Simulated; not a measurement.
Crystal: SrCd.

```
Cd Sr
1.0
     4.00300    0.00000    0.00000
     0.00000    4.00300    0.00000
     0.00000    0.00000    4.00300
Cd Sr
1 1
Direct
  0.00000 0.00000 0.00000
  0.50000 0.50000 0.50000
```

- Program: an electronic-structure code
- Task: single point
- Functional: PBE
- Potentials or basis: all-electron LAPW, scalar-relativistic
- Cutoff: 137 eV (chosen from the basis error)
- Basis error allowed: 0.001 eV/atom
- k mesh: 7 × 7 × 7
- Occupations: fermi-dirac, width 0.05 eV
- Spin: no spin polarisation

On this cell: pressure 1.6 GPa; largest force zero by symmetry; band gap on the k mesh none (metal or under the smearing width).

The same run follows on a disturbed copy (atoms moved at random, drawn with an rms of 0.05 Å):

```
CELL_PARAMETERS angstrom
4.00300 0.00000 0.00000
0.00000 4.00300 0.00000
0.00000 0.00000 4.00300
ATOMIC_POSITIONS crystal
Cd 0.98654 0.00129 0.01551
Sr 0.51597 0.50054 0.49076
```

**Question.** What does the disturbed cell give?

**Answer.** The energy (extrapolated to zero smearing) moves by +12.2 meV/atom; pressure 1.8 GPa; largest force 0.319 eV/Å; band gap on the k mesh none (metal or under the smearing width).

Forces in eV/Å, atoms in the order of the input:
```
Cd   0.243 -0.006 -0.206
Sr  -0.243  0.006  0.206
```

Stress tensor (GPa, compression positive):
```
 1.72 -0.01 -0.20
-0.01  1.83  0.01
-0.20  0.01  1.75
```

Of two timed runs behind this (PBE single point; inputs of 2 atoms), the shorter needed 5.6 s of wall time and the longer 68 s, on one thread of Arm Neoverse V2. Launch command: `dft run input.yaml --threads 1 --pin off --max-ram 3072MiB --backend cpu --events-out ev --progress --plain --runs-dir out`. The hosts were shared, so the times are rough. The program was a development build.
